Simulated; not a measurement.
**Barrier of one jump, P in BP**

All numbers below come from an electronic-structure code, DFT PBE, scalar-relativistic, plane waves, PAW. (420 eV cutoff, 2×2×2 k-mesh, shifted by half a step, Gaussian smearing of 0.02 eV, no spin polarisation)

In a supercell of 32 host sites, interstitial P hops to an equivalent place, moving 1.19 Å between the relaxed ends. Climbing-image nudged elastic band at fixed cell with images 0 (start) to 6 (end), the path measured over all atoms, converged to 0.05 eV/Å; the order of the saddle wasn't checked, and the small cell leaves errors of about a tenth of an eV.

A cell with an odd number of electrons and no spin polarisation is a metal by construction and may be lower with spin.

Command:

```bash
dft run input.yaml --threads 4 --pin off --max-ram 8192MiB --backend cpu --events-out ev --progress --plain --runs-dir out
```

Input:

```yaml
crystal:
  lattice:
    - [-4.7996152817, -2.771059175, -5.3056159552]
    - [4.7996152817, 2.771059175, -5.3056159552]
    - [3.1997435212, -5.5421183498, 5.3056159552]
  atoms:
    - { symbol: B, position: [0.2201692035, 0.066613561, 0.7552566859] }
    - { symbol: B, position: [0.4540408767, 0.2872293232, 0.2481018804] }
    - { symbol: B, position: [0.330162021, 0.6636004911, 0.4978863898] }
    - { symbol: B, position: [0.8319407978, 0.1643582492, 0.4991950917] }
    - { symbol: B, position: [0.0820754809, 0.4172871191, 1.0013816881] }
    - { symbol: B, position: [0.5833113158, 0.9163967646, 1.0021996284] }
    - { symbol: B, position: [0.711536296, 0.5440837949, 0.7495716575] }
    - { symbol: B, position: [0.9580947871, 0.7915574541, 0.2536944944] }
    - { symbol: B, position: [0.4126030909, 0.0842982773, 0.4960974552] }
    - { symbol: B, position: [0.6627238701, 0.3485497846, 0.0090110843] }
    - { symbol: B, position: [0.5542420306, 0.7075354399, 0.2660952202] }
    - { symbol: B, position: [0.0381592241, 0.1917519504, 0.2366835271] }
    - { symbol: B, position: [0.2988608656, 0.4621497597, 0.7500609203] }
    - { symbol: B, position: [0.7620930645, 0.9797151247, 0.7531941691] }
    - { symbol: B, position: [0.9112529892, 0.5386895473, 0.4746673776] }
    - { symbol: B, position: [0.1877623086, 0.8114342094, 0.0169495691] }
    - { symbol: P, position: [0.1149162449, 0.7501700974, 0.7349560095] }
    - { symbol: P, position: [0.2670621729, 0.0943251122, 0.2381133926] }
    - { symbol: P, position: [0.1505127365, 0.4560656304, 0.4829933213] }
    - { symbol: P, position: [0.6401895939, 0.9833585142, 0.498521583] }
    - { symbol: P, position: [0.8843392209, 0.2453571643, 1.0089594452] }
    - { symbol: P, position: [0.4191539486, 0.723746548, 1.01645731] }
    - { symbol: P, position: [0.5236166302, 0.3554425891, 0.7499390797] }
    - { symbol: P, position: [0.7781195684, 0.6093708914, 0.2628478964] }
    - { symbol: P, position: [0.2295502767, 0.8973598594, 0.4999210291] }
    - { symbol: P, position: [0.4842620047, 0.1529011596, 0.0048167292] }
    - { symbol: P, position: [0.3554121971, 0.5195226157, 0.2512911736] }
    - { symbol: P, position: [0.8544052129, 0.018528642, 0.2496574328] }
    - { symbol: P, position: [0.1064822875, 0.2865024599, 0.749686513] }
    - { symbol: P, position: [0.600647722, 0.7715575871, 0.7502336238] }
    - { symbol: P, position: [0.7237419292, 0.3867028499, 0.494749032] }
    - { symbol: P, position: [0.9788261345, 0.6445167973, 0.0037042305] }
    - { symbol: P, position: [1.0368370305, 1.0071997783, -0.1569005536] }
basis:
  ecutwfc: 420
  xc_grid: 2
kpoints:
  mp_grid: { grid: [2, 2, 2], shift: [0.5, 0.5, 0.5] }
hamiltonian:
  xc: pbe
scf:
  occupations: { method: gaussian, width: 0.02 }
output:
  forces: true
neb:
  images: 5
  f_tol: 0.05
  max_iterations: 70
  order_check: false
  final_atoms:
    - { symbol: B, position: [0.2149125177, 0.0613568751, 0.7447433141] }
    - { symbol: B, position: [0.4544002927, 0.2878629597, 0.2463055056] }
    - { symbol: B, position: [0.3311116874, 0.6641971362, 0.4978003716] }
    - { symbol: B, position: [0.8306937928, 0.165905431, 0.4986183119] }
    - { symbol: B, position: [0.0827457061, 0.4151631575, 1.0008049083] }
    - { symbol: B, position: [0.5822756312, 0.9157141013, 1.0021136102] }
    - { symbol: B, position: [0.7119646385, 0.5445121374, 0.7504283425] }
    - { symbol: B, position: [0.9559389963, 0.7891274428, 0.2518981196] }
    - { symbol: B, position: [0.4037127858, 0.0895387004, 0.4909889157] }
    - { symbol: B, position: [0.6665056357, 0.3382008221, 0.0039025448] }
    - { symbol: B, position: [0.5514756971, 0.7050684233, 0.2633164729] }
    - { symbol: B, position: [0.0381468105, 0.1914402197, 0.2339047798] }
    - { symbol: B, position: [0.2987999453, 0.4620888394, 0.7499390797] }
    - { symbol: B, position: [0.7588988955, 0.9765209556, 0.7468058309] }
    - { symbol: B, position: [0.9208127395, 0.5444846403, 0.4830504309] }
    - { symbol: B, position: [0.1865856117, 0.8140221697, 0.0253326224] }
    - { symbol: P, position: [0.1299602354, 0.7652140879, 0.7650439905] }
    - { symbol: P, position: [0.265271672, 0.096522995, 0.2371521036] }
    - { symbol: P, position: [0.1526966386, 0.457289238, 0.48354269] }
    - { symbol: P, position: [0.6253797758, 0.9863977191, 0.4910405548] }
    - { symbol: P, position: [0.8916680109, 0.2348369312, 1.001478417] }
    - { symbol: P, position: [0.4175194152, 0.7230723091, 1.0170066787] }
    - { symbol: P, position: [0.5236775506, 0.3555035094, 0.7500609203] }
    - { symbol: P, position: [0.7789487804, 0.6062117197, 0.2618866074] }
    - { symbol: P, position: [0.2294452755, 0.8980844305, 0.4951832708] }
    - { symbol: P, position: [0.4796292476, 0.1474388303, 7.89709e-05] }
    - { symbol: P, position: [0.3547477801, 0.5188712092, 0.2503425672] }
    - { symbol: P, position: [0.8541210235, 0.0182314421, 0.2487088264] }
    - { symbol: P, position: [0.1067957745, 0.2868159468, 0.750313487] }
    - { symbol: P, position: [0.6004140983, 0.7713239633, 0.7497663762] }
    - { symbol: P, position: [0.725121904, 0.3908125667, 0.4962957695] }
    - { symbol: P, position: [0.9789928972, 0.6419538179, 0.005250968] }
    - { symbol: P, position: [0.9437375841, 0.9141003319, -0.3430994464] }
```

Course of the band:

| iteration | largest band force (eV/Å) | climbing image | energies over image 0 (eV) |
| --- | --- | --- | --- |
| 1 | 2.710 | none | 0.000 0.149 0.441 0.608 0.441 0.149 0.000 |
| 2 | 0.735 | none | 0.000 0.064 0.212 0.308 0.212 0.064 0.000 |
| 3 | 0.421 | 3 | 0.000 0.038 0.153 0.240 0.153 0.038 0.000 |
| 4 | 0.115 | 3 | 0.000 0.029 0.139 0.228 0.139 0.029 0.000 |
| 5 | 0.024 | 3 | 0.000 0.028 0.138 0.227 0.138 0.028 0.000 |

Final band:

```
image path (Å) E − E(0) (eV) P x (Å) P y (Å) P z (Å) force on P (eV/Å)
    0      0.00          0.000   -0.644    0.787  -11.677               0.00
    1      0.24          0.028   -0.749    0.897  -11.694               0.24
    2      0.48          0.138   -0.875    1.073  -11.697               0.52
    3      0.71          0.227   -0.998    1.271  -11.699               0.02
    4      0.95          0.138   -1.108    1.477  -11.697               0.52
    5      1.19          0.028   -1.197    1.673  -11.694               0.24
    6      1.43          0.000   -1.240    1.819  -11.677               0.00
```

Barrier 0.23 eV. It took 5.3 min on 4 threads of Arm Neoverse N1, with other jobs on the host, peak memory 1.9 GiB.